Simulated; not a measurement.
**Trial structures of MgSe: starts and ends**

These are results of DFT PBE, scalar-relativistic, plane waves, PAW, not measurements. All cells share a 420 eV cutoff and Γ-centred k meshes spaced about 0.3 Å⁻¹ or finer (0.25 for metals, 2π included). No spin polarisation in the final relaxations.

Each guess was relaxed in cell and atoms at zero pressure, within the symmetry of its start. These are static total energies at zero pressure. Coordination counts Se atoms around Mg (those within 1.25 times the shortest such distance or 1.15 times the sum of covalent radii).

```
guess                            made from  start group  V start (Å³/atom)                   end group  V end (Å³/atom)  coordination at the end  gap on mesh (eV)  E over the lowest end (meV/atom)
    1                            GeAs type         I4mm               21.1           Fm-3m (rock salt)             20.9                     Mg 6              1.77                                20
    2                              BN type     P6_3/mmc               26.5                    P6_3/mmc             25.1                     Mg 5              1.96                                43
    3  a cell proposed by chemical analogy        F-43m               25.7                           ?                ?                        ?                 ?                                 ?
    4  a cell proposed by chemical analogy     P6_3/mmc               20.9                    P6_3/mmc             20.9                     Mg 6              2.16                                22
    5  a cell proposed by chemical analogy     P6_3/mmc               20.9  P6_3/mmc (nickel arsenide)             21.0                     Mg 6              2.25                                26
    6  a cell proposed by chemical analogy       P6_3mc               25.5           P6_3mc (wurtzite)             26.9                     Mg 4              2.55                                 0
```

Guess 3 as it starts:

```cif
data_structure
_symmetry_space_group_name_H-M 'F-43m'
_symmetry_Int_Tables_number 216
_cell_length_a 5.9000
_cell_length_b 5.9000
_cell_length_c 5.9000
_cell_angle_alpha 90.000
_cell_angle_beta 90.000
_cell_angle_gamma 90.000
_cell_volume 205.38
loop_
_atom_site_label
_atom_site_type_symbol
_atom_site_symmetry_multiplicity
_atom_site_Wyckoff_symbol
_atom_site_fract_x
_atom_site_fract_y
_atom_site_fract_z
_atom_site_occupancy
Mg1 Mg 4 a 0.00000 0.00000 0.00000 1
Se1 Se 4 d 0.25000 0.25000 0.75000 1
```

Question: Predict the end of this guess and its energy over the lowest end.

Answer: It ends in the zinc blende type, space group F-43m (No. 216), with a = 5.995 Å, 26.9 Å³/atom and a gap of 2.54 eV; its coordination is Mg 4. It lies 5 meV/atom over the lowest end, above guess 6 and below guess 1. Counting Se atoms around Mg, this end and the lowest (guess 6) both have Mg 4.

```
CELL_PARAMETERS angstrom
0.00000 2.99741 2.99741
2.99741 0.00000 2.99741
2.99741 2.99741 0.00000
ATOMIC_POSITIONS crystal
Mg 0.00000 0.00000 0.00000
Se 0.25000 0.25000 0.25000
```

Formation energies are uncorrected and refer to the elements' standard structures at the same level.

Question: Is the lowest end bound against the elements?

Answer: Yes: its formation energy is −1.261 eV/atom. A negative formation energy is needed for stability but isn't enough: competing phases decide.

Kohn–Sham gaps at this level usually fall short of measured ones. The reference form of Se is held partly by dispersion forces, which this level lacks. Cells relaxed within their symmetry can be saddle points. The Fm-3m cell has the structure into which a cell as deposited in COD relaxes. Some types were kept out of the candidates beforehand, so the set may lack a known form.

Time and hardware: 13 of the runs behind this (inputs of 2 to 8 atoms; 1 unconverged or failed) lasted 1.4 to 30 s of wall time each (median 4.7 s), on one thread of AMD EPYC 9R45 (Zen 5). Launch command: `dft run input.yaml --threads 1 --pin off --max-ram 2560MiB --backend cpu --events-out ev --progress --plain --runs-dir out`. The hosts were shared, and the program was a development build.
